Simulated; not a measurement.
Stiffness of BeSe from strained cells

```xyz
2
Lattice="0.0000 2.5350 2.5350 2.5350 0.0000 2.5350 2.5350 2.5350 0.0000" Properties=species:S:1:pos:R:3 pbc="T T T"
Be    0.0000    0.0000    0.0000
Se    3.8025    3.8025    3.8025
```

Atoms are numbered in the order listed.

The geometry is COD entry 9008837, unchecked; take it as a test cell. It differs from other determinations.

Method: DFT, PBE, all-electron LAPW, scalar-relativistic.

The runs use a Γ-centred 10×10×10 k mesh, Fermi–Dirac smearing of 0.03 eV, basis error target 0.5 meV/atom, no spin polarisation.

The unstrained cell is at 5.35 GPa. Large strains and very small stresses are left out. Each strain is applied once, with fractional coordinates held (clamped ions), and σ below is the change of stress, positive in tension. One finite strain gives stress–strain coefficients at this pressure with an error of the order of the strain times third-order constants, a few per cent for each per cent of strain.

Q: With x and y strained by -1 %, z held, the run gives σxx = -2.27 GPa, σzz = -1.42 GPa and εxx = εyy = -0.0100. Which stiffness follows?

A: C12 = σzz/(2εxx) = 71 GPa and C11 + C12 = σxx/εxx = 227 GPa.

Q: With xy engineering shear strain of -1.5 %, the run gives σxy = -1.38 GPa and γxy = 2εxy = -0.0150. Which stiffness follows?

A: C44 (clamped ions) = σxy/γxy = 92 GPa.

Q: With equal xy, yz and zx engineering shear strains of +1 %, the run gives σxy = 0.91 GPa and γxy = 2εxy = 0.0100. Which stiffness follows?

A: C44 (clamped ions) = σxy/γxy = 91 GPa.

Q: With equal xy, yz and zx engineering shear strains of -1 %, the run gives σxy = -0.94 GPa and γxy = 2εxy = -0.0100. Which stiffness follows?

A: C44 (clamped ions) = σxy/γxy = 94 GPa.

Q: What do those two numbers (x and y strained by -1 %, z held) give for C11, and is the cell stable to tetragonal shear?

A: C11 = 227 − 71 = 156 GPa and C11 − C12 = 85 GPa: positive, so stable to it.

Run times: 5 timed runs behind this (inputs of 2 atoms) needed 15 to 38 s of wall time each (median 22 s), on one thread of Intel Xeon Platinum 8375C (Ice Lake) or Intel Xeon Platinum 8581C (Emerald Rapids), where recorded. Some hosts were shared, so the times are rough. The program was a development build.
